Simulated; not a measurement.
Pd:

```
Pd
1.0
     0.00000    1.94650    1.94650
     1.94650    0.00000    1.94650
     1.94650    1.94650    0.00000
Pd
1
Direct
  0.00000 0.00000 0.00000
```

| Property | Result |
| --- | --- |
| Program | unnamed code |
| Task | relaxation of cell and atoms |
| Functional | HF |
| Potentials or basis | built-in PAW |
| Cutoff | 420 eV (not typed: the program's choice for these potentials) |
| k mesh | 6 × 6 × 6 |
| Occupations | fermi-dirac, width 0.05 eV |
| Spin | no spin polarisation |

At the start: volume 14.75 Å³/atom.

Where does the relaxation end?

It ends after 9 steps and the volume is 19.08 Å³/atom (+29.4 %); space group Fm-3m (No. 225, to 0.05 Å).

The path:
```tsv
step	energy change (eV)	largest force (eV/Å)	volume (Å³)
1	0.0000	0.0000	14.75
2	-0.4429	0.0000	17.01
3	-0.4712	0.0000	19.03
4	-0.4696	0.0000	19.28
5	-0.4690	0.0000	19.34
6	-0.5158	0.0000	19.34
7	-0.5187	0.0000	19.12
8	-0.5192	0.0000	19.08
9	-0.5156	0.0000	19.08
```

Final structure:
```
Pd
1.0
     0.00000    2.12096    2.12096
     2.12096    0.00000    2.12096
     2.12096    2.12096    0.00000
Pd
1
Cartesian
  0.0000 0.0000 0.0000
```

Caveat: the k mesh is coarse (spacing up to 0.47 Å⁻¹), so the values aren't converged, least of all with exact exchange; the volume moved by over 15 %; the plane-wave basis is chosen anew once the cell has moved, so the energies of steps on either side of that aren't comparable; the pressure holds a Pulay correction of +1.8 GPa for the finite cutoff; the volume moved by +29 % from the deposited cell, more than functionals usually miss; the PAW data sets come from PBE, with cores solved anew for the run's functional, which leaves a small shift of forces and pressure.

Time and hardware: the HF cell relaxation behind this took 43 s on 2 threads of Intel Xeon Platinum 8488C (Sapphire Rapids), with a peak memory of 0.68 GiB. Launch command: `dft run input.yaml --threads 2 --pin off --max-ram 5632MiB --backend cpu --events-out ev --progress --plain --runs-dir out`. The host was shared, and the program was a development build.
